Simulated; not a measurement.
# Nb2AlC (P6_3/mmc): band structure with HSE06

Aim: the band structure of Nb2AlC with HSE06.

Everything below comes from runs of the program. Logs are shortened: lines on timing, memory, paths and dates and some standing lists are left out, and cuts for length are marked.

## 1. Starting point

It takes space group P6_3/mmc (No. 194, hexagonal). Conventional cell: a = 3.123 Å, b = 3.123 Å, c = 13.938 Å, α = 90.00°, β = 90.00°, γ = 120.00°. Nb (site symmetry 3m) is surrounded by 3 C at 2.19 Å. Al (site symmetry -6m2) is surrounded by 6 Nb at 2.87 Å and 6 Al at 3.12 Å. Around C (site symmetry -3m) lie 6 Nb at 2.19 Å.

The cell is a database's computed one.

## 2. Band structure, HSE06

Contents of input:

```
crystal:
  lattice:
    - [3.1225695162, 0.0, 0.0]
    - [-1.5612847581, 2.7042245261, 0.0]
    - [0.0, 0.0, 13.93806553]
  atoms:
    - { symbol: Nb, position: [0.3333333333, 0.6666666667, 0.4102514] }
    - { symbol: Nb, position: [0.6666666667, 0.3333333333, 0.9102514] }
    - { symbol: Nb, position: [0.6666666667, 0.3333333333, 0.5897486] }
    - { symbol: Nb, position: [0.3333333333, 0.6666666667, 0.0897486] }
    - { symbol: Al, position: [0.6666666667, 0.3333333333, 0.25] }
    - { symbol: Al, position: [0.3333333333, 0.6666666667, 0.75] }
    - { symbol: C, position: [0.0, 0.0, 0.5] }
    - { symbol: C, position: [0.0, 0.0, 0.0] }
hamiltonian:
  xc: hse06
  pseudopotentials: { kind: paw }
kpoints:
  mp_grid: { grid: [6, 6, 2] }
  band_path:
    path:
      - [[0.0, 0.0, 0.0], [0.5, 0.0, 0.0], [0.3333333333, 0.3333333333, 0.0], [0.0, 0.0, 0.0], [0.0, 0.0, 0.5], [0.5, 0.0, 0.5], [0.3333333333, 0.3333333333, 0.5], [0.0, 0.0, 0.5]]
      - [[0.5, 0.0, 0.5], [0.5, 0.0, 0.0]]
      - [[0.3333333333, 0.3333333333, 0.0], [0.3333333333, 0.3333333333, 0.5]]
    npoints: 4
scf:
  occupations: { method: fermi_dirac, width: 0.05 }
  n_extra_bands: 20
output:
  forces: true
  stress: true
  eigenvalues: true
  fatbands: false
```

Potentials or basis: built-in PAW.

The log of the run:

```text
Warning: output.stress: scf.convergence.dr2_threshold = 1e-7 eV (the SCF's general default) is looser than the 8e-10 eV advised for a printed stress (1e-10 eV for each atom of the cell: 8). What an SCF threshold leaves in a stress goes as its square root, and in the free energy as the threshold itself, and one threshold admits the most on a small cell: of the crystals measured, under no hybrid functional and no lock of the moments, on runs that ended without the residual-converged pass, on stresses that held no estimate of that error, the worst erred by over 100 MPa in a component at 1e-7 eV an atom and by under 5 at 1e-10. Set scf.convergence.dr2_threshold to 8e-10 eV or tighter. The threshold is an SCF's pass mark: one that does not reach it within its budget of iterations ends unconverged, or closes short of it on a stop that the run arms, and scf.convergence.dr2_threshold's page says what that costs each kind of run
Warning: output.stress: scf.exx.energy_threshold = 1e-6 eV is looser than the 8e-8 eV advised for a stress under a hybrid functional (1e-8 eV for each atom of the cell: 8). Every SCF of the exchange loop can meet its threshold on dr2 while the loop round them stops early: no threshold on dr2 bounds what that leaves in the stress. Set scf.exx.energy_threshold to 8e-8 eV or tighter. The threshold is the loop's pass mark: a loop that does not reach it within its budget of cycles ends unconverged, and scf.exx.energy_threshold's page has the law
scf.n_extra_bands = 20 over 33 filled bands (N_el = 66.0): the run solves 53 bands
GPUs: using 1 of 1 available (devices: 1).
Engine: dft, x86_64-unknown-linux-gnu
Pseudopotentials: kind: paw
Pseudopotential: Nb, paw, valence charge 13, recommended cutoff 420 eV (normal), Nb.paw
Pseudopotential: Al, paw, valence charge 3, recommended cutoff 420 eV (normal), Al.paw
Pseudopotential: C, paw, valence charge 4, recommended cutoff 420 eV (normal), C.paw
Functional definition: HSE06
  parameter a = 0.25
  parameter omega = 0.11/bohr
  exchange = pbe_x - a*pbe_x_sr(omega) + a*exact_x_sr(omega)
  correlation = pbe_c
device memory: the entry about to start is reckoned to put 1.8 GiB on a device that reports 58.5 GiB free (of which the cap on the GPU budget leaves the run 18.0 GiB)
GPU FFT provider: cuFFT
GPU libraries: cuBLAS 13.8.2, cuFFT 12.4.0, cuSOLVER 12.3.4
Crystal: 8 atoms, lattice volume = 117.695 Å³
Basis set: ecut = 420 eV, 2279 PW (Γ), exchange–correlation on 48×48×192 points (8 copies of the dense FFT grid, shifted against one another)
Bands: 53, of which v1, the nominal top of the filled ones, is band 33 counted from 1 (32 counted from 0)
Symmetry: 24 space group operations
Space group: P63/mmc (ITA 194), of the structure as read, at distance tolerance 4.9e-5 Å
k-points: 14 of 72
Non-local potential: Nb, projectors of the file, l = 0: 3, l = 1: 2, l = 2: 2, l = 3: 1
Non-local potential: Al, projectors of the file, l = 0: 2, l = 1: 2, l = 2: 1
Non-local potential: C, projectors of the file, l = 0: 2, l = 1: 2, l = 2: 1
PAW form: soft (Blöchl's): semilocal exchange-correlation on the pseudo side does not see the compensation charge
PAW frozen core: Nb, regenerated for the run's functional, and the local potential with it (the file was generated under x = pbe(κ = 0.804, μ = 0.2195149727645171), c = pbe(β = 0.06672455060314922))
PAW frozen core: Al, regenerated for the run's functional, and the local potential with it (the file was generated under x = pbe(κ = 0.804, μ = 0.2195149727645171), c = pbe(β = 0.06672455060314922))
PAW frozen core: C, regenerated for the run's functional, and the local potential with it (the file was generated under x = pbe(κ = 0.804, μ = 0.2195149727645171), c = pbe(β = 0.06672455060314922))
PAW one-centre angular grid: Nb, 590 points (default); XC on 64 Gauss nodes
PAW one-centre angular grid: Al, 110 points (default); XC on 64 Gauss nodes
PAW one-centre angular grid: C, 110 points (default); XC on 64 Gauss nodes
Initial density: superposition of atomic densities (neutral atoms: chi_scale 0, normalization atom), corrected by the library's trained network
Initial wavefunctions: pseudopotential atomic-orbital guess
GPU buffer pool allocated for 55296 grid points (all kernels)
GPU transforms: local potential and band sums: pruned to the plane-wave sphere, on 24×24×96
[... 39 lines left out ...]
GPU transforms: local potential and band sums: pruned to the plane-wave sphere, on 24×24×96
Exchange kernel: α = 0.2500, screened, ω = 0.2079 Å⁻¹, Wigner–Seitz truncation, v(0) = 1043.9873 eV·Å³, q-mesh 6×6×2, nearest image of the exchange supercell L = 18.74 Å, pair-density grid 15×15×64, without the augmentation charges, whose exchange is taken in its separable form by FFT convolution over the k-point mesh (sized by the pseudopotential files, 20×20×96 at the most), smooth part of the exact exchange by density-matrix convolution in up to 3.84 GiB of GPU memory as planned if the GPU has room (build and FFT work areas not counted)
Frozen-core exchange: fock
SCF iter   1: F=—  HF=-19799.868493 eV  |F-HF|=—  |Δ(HF+E_count)|=         —  Δρ=3.29e-5  dr2=9.09e-7  ethr=2.16e-7  ⟨swp⟩=5.2  Hψ=2020  notcnv=0
preconditioner: auto → Kerker (q_TF=auto, 2.478 Å⁻¹)  [metal: Δε(μ)=0.067 eV  Ē_g=9.571 eV  σ=0.050 eV  W_gap=0.32  n_scr=28 (ndim 8)  ℏωp=20.0 eV  f_vac=0.000  D(μ)=2.68/eV (n_scr^D=8)]
SCF iter   2: F=—  HF=-19799.868493 eV  |F-HF|=—  |Δ(HF+E_count)|=   1.92e-7  Δρ=1.48e-5  dr2=1.80e-7  ethr=1.29e-9  ⟨swp⟩=4.1  Hψ=1544  notcnv=0
SCF iter   3: F=—  HF=-19799.868493 eV  |F-HF|=—  |Δ(HF+E_count)|=  2.55e-10  Δρ=8.04e-6  dr2=4.79e-8  ethr=2.30e-10  ⟨swp⟩=3.6  Hψ=1278  notcnv=0  defer=7
SCF iter   4: F=—  HF=-19799.868493 eV  |F-HF|=—  |Δ(HF+E_count)|=   2.76e-8  Δρ=1.72e-6  dr2=5.35e-9  ethr=6.73e-11  ⟨swp⟩=4.7  Hψ=1657  notcnv=0  defer=3
SCF iter   5: F=—  HF=-19799.868493 eV  |F-HF|=—  |Δ(HF+E_count)|=   1.47e-9  Δρ=4.12e-7  dr2=4.59e-10  ethr=6.52e-12  ⟨swp⟩=3.1  Hψ=1531  notcnv=0
SCF iter   6: F=-19799.868493 eV  HF=-19799.868493 eV  |F-HF|=3.53e-10  |Δ(HF+E_count)|=   1.15e-9  Δρ=2.93e-7  dr2=3.73e-10  ethr=1.02e-12 (applied; sched 1.00e-12)  ⟨swp⟩=3.3  Hψ=1398  notcnv=0
SCF 3 converged in 6 iterations: F = -19799.868493 eV  dr2 = 3.73e-10
  Residual-converged pass: ⟨swp⟩=3.0  Hψ=1535  notcnv=0  max |occ|·‖R‖ = 2.5e-7 eV (tolerance 2.7e-7 eV)  dr2=3.74e-10  dr2_onsite=3.88e-12  max |Δocc| = 2.2e-13
hybrid outer 2: dexx = +4.781e-7 eV, tail = 7.36e-9 eV, Δε = 9.72e-4 eV (about 1.58e-5 eV left of the loop's levels), ΔF = 7.96e-3 eV/Å (tail 5.94e-4)
device memory: the entry about to start is reckoned to put 1.3 GiB on a device that reports 49.4 GiB free (of which the cap on the GPU budget leaves the run 18.0 GiB)
NSCF: frozen V_eff on 39 k-points, pencils in batches of 32, up to order 236
hybrid SCF converged: 2 outer / 13 inner (+8 warm-up), last move |dexx| = 4.78e-7 eV, tail = 7.36e-9 eV
Stability not checked: this state was not tested for a lower state beside it, because the functional holds exact exchange (a hybrid, or Hartree-Fock), whose exchange loop this test does not read (fock_operator; see scf.lower_state_search)
Free energy (F): -19799.868493 eV
Frozen-core exchange: fock
Harris-Foulkes:  -19799.868493 eV  (|F-HF|=3.53e-10)
Internal energy: -19799.846726 eV  (E = F + TS)
E sigma→0 (E₀):  -19799.857610 eV
Entropy (-TS):   -0.021768 eV (-2.721 meV/atom)
Fermi energy:    14.500625 eV
--- Per-component energies (eV) ---
  E_band       = -491.065822
  E_kinetic    = 1795.189405
  E_local      = -4908.924217  (includes V_loc(G=0)·N_el)
  E_nonlocal   = 538.209267
  E_hartree    = 1833.941409
  E_xc         = -707.968282
  E_vxc        = -823.020144  (∫ρ·V_xc dr)
  E_exx        = -169.380748  (= α·E_x^exact, valence–valence)
  E_paw        = -13432.539732  (= ΣΔE_a)
  E_vpaw       = -421.640634  (= ΣTr[D̂ρ^β])
  E_aug_tail   = 0.000028  (compensation charges beyond the density's cutoff)
  E_ewald      = -4746.579436
  E_core_change = -1.794419  (= ΣΔE_core)
  E_smearing   = -0.021768  (= −TS)
  E_closure    = -0.000000  (closes the sum)
  Σ components = -19799.868493   (vs F -19799.868493, Δ=3.64e-12)
--- Forces (eV/Å), atoms counted from 1 ---
  atom   1  Nb    -0.00000000     0.00000000     0.32673600
  atom   2  Nb    -0.00000000    -0.00000000     0.32673600
  atom   3  Nb    -0.00000000    -0.00000000    -0.32673600
  atom   4  Nb    -0.00000000     0.00000000    -0.32673600
  atom   5  Al     0.00000000    -0.00000000    -0.00000000
  atom   6  Al     0.00000000     0.00000000     0.00000000
  atom   7  C     -0.00000000    -0.00000000     0.00000000
  atom   8  C     -0.00000000     0.00000000     0.00000000
  max |Σ_I F_I| component: 7.17e-17 eV/Å
--- Stress (GPa, compression-positive) ---
       -6.463532       0.000000      -0.000000
        0.000000      -6.463532       0.000000
       -0.000000       0.000000      -4.622568
  P = ⅓ Tr σ = -5.8499 GPa (-58.499 kbar)
--- Band table (eV; the first three rows and the last of 14) ---
  k-point 0: bands = ["-44.5704", "-44.5702", "-44.4869", "-44.4866", "-19.6577", "-19.6488", "-19.0331", "-19.0236", "-18.8677", "-18.8677", "-18.8675", "-18.8675", "-18.8119", "-18.8119", "-18.8118", "-18.8118", "0.8933", "0.9882", "5.2172", "5.8975", "7.0762", "7.9729", "10.1698", "10.1698", "10.1776", "10.1776", "11.3075", "12.4380", "12.7450", "13.5824", "14.3542", "14.3542", "14.3869", "14.3869", "15.8914", "15.8914", "16.0188", "16.0188", "17.0534", "17.0534", "17.1876", "17.1876", "17.9180", "18.0658", "19.4400", "20.8188", "20.8188", "21.2251", "21.2251", "21.3781", "21.8765", "25.0491", "25.8199"]
  k-point 1: bands = ["-44.5703", "-44.5703", "-44.4868", "-44.4868", "-19.6533", "-19.6533", "-19.0283", "-19.0283", "-18.8676", "-18.8676", "-18.8676", "-18.8676", "-18.8119", "-18.8119", "-18.8119", "-18.8119", "0.9397", "0.9397", "5.4963", "5.4963", "7.5730", "7.5730", "10.1737", "10.1737", "10.1737", "10.1737", "11.7336", "11.7336", "13.3164", "13.3164", "14.3704", "14.3704", "14.3704", "14.3704", "15.9522", "15.9522", "15.9522", "15.9522", "17.1227", "17.1227", "17.1227", "17.1227", "17.9892", "17.9892", "20.0276", "20.0276", "21.0120", "21.0120", "21.0120", "21.0120", "23.7417", "23.7417", "26.1667"]
  k-point 2: bands = ["-44.5428", "-44.5426", "-44.4687", "-44.4685", "-19.6045", "-19.5955", "-19.1252", "-19.1213", "-18.9959", "-18.9927", "-18.9720", "-18.9678", "-18.9308", "-18.9307", "-18.8363", "-18.8361", "1.2539", "1.3105", "5.8384", "6.1866", "7.8434", "8.5191", "9.0898", "9.6544", "10.2883", "10.2967", "11.6818", "12.1720", "12.7657", "13.1311", "13.2309", "14.2839", "14.4830", "14.9912", "15.0656", "15.6379", "15.6904", "15.8389", "16.8946", "17.3391", "17.3611", "17.5767", "19.3402", "19.7171", "19.7846", "20.6688", "20.8946", "21.0505", "21.5439", "21.8760", "22.5480", "23.1521", "23.6951"]
  k-point 13: bands = ["-44.4248", "-44.4248", "-44.4245", "-44.4245", "-19.5188", "-19.5188", "-19.4626", "-19.4626", "-19.4601", "-19.4601", "-19.2912", "-19.2912", "-19.0625", "-19.0625", "-19.0544", "-19.0544", "2.0950", "2.0950", "8.5956", "8.5956", "8.6076", "8.6076", "9.9437", "9.9437", "10.7444", "10.7444", "11.4733", "11.4733", "12.0409", "12.0409", "12.6802", "12.6802", "13.5131", "13.5131", "16.0030", "16.0030", "16.9851", "16.9851", "17.2975", "17.2975", "17.8386", "17.8386", "18.8822", "18.8822", "20.2637", "20.2637", "20.7108", "20.7108", "22.0291", "22.0291", "22.1038", "22.1038", "23.5733"]
```

Wall time 2 min (1 × NVIDIA H100 80GB HBM3 with 2 threads of AMD EPYC 7R13 (Zen 3), shared host); peak memory 2.8 GiB.

What came out:

```
Free energy            : -19799.8685 eV
Pressure               : -5.8 GPa
Largest force          : 0.327 eV/Å
Band gap on the k mesh : none (metal or under the smearing width)
```

Forces on the atoms (eV/Å):
```
Nb   0.000  0.000  0.327
Nb   0.000  0.000  0.327
Nb   0.000  0.000 -0.327
Nb   0.000  0.000 -0.327
Al   0.000  0.000  0.000
Al   0.000  0.000  0.000
C    0.000  0.000  0.000
C    0.000  0.000  0.000
```

Levels at the corners of the path, in eV from the Fermi level:
```tsv
point	band 32	band 33	band 34	band 35	band 36	band 37
Γ	-0.15	-0.11	-0.11	1.39	1.39	1.52
M	-1.70	1.48	1.80	1.97	2.21	2.33
K	-1.93	-1.58	-0.41	1.57	1.57	2.23
Γ	-0.15	-0.11	-0.11	1.39	1.39	1.52
A	-0.13	-0.13	-0.13	1.45	1.45	1.45
L	-1.76	1.94	1.94	2.02	2.02	2.16
H	-1.82	-0.99	-0.99	1.50	1.50	2.48
A	-0.13	-0.13	-0.13	1.45	1.45	1.45
L	-1.76	1.94	1.94	2.02	2.02	2.16
M	-1.70	1.48	1.80	1.97	2.21	2.33
K	-1.93	-1.58	-0.41	1.57	1.57	2.23
H	-1.82	-0.99	-0.99	1.50	1.50	2.48
```

Caveat: the k mesh is coarse (spacing up to 0.39 Å⁻¹), so the values aren't converged, least of all with exact exchange; the PAW data sets come from PBE, with cores solved anew for the run's functional, which leaves a small shift of forces and pressure; the thresholds are loose for stress.
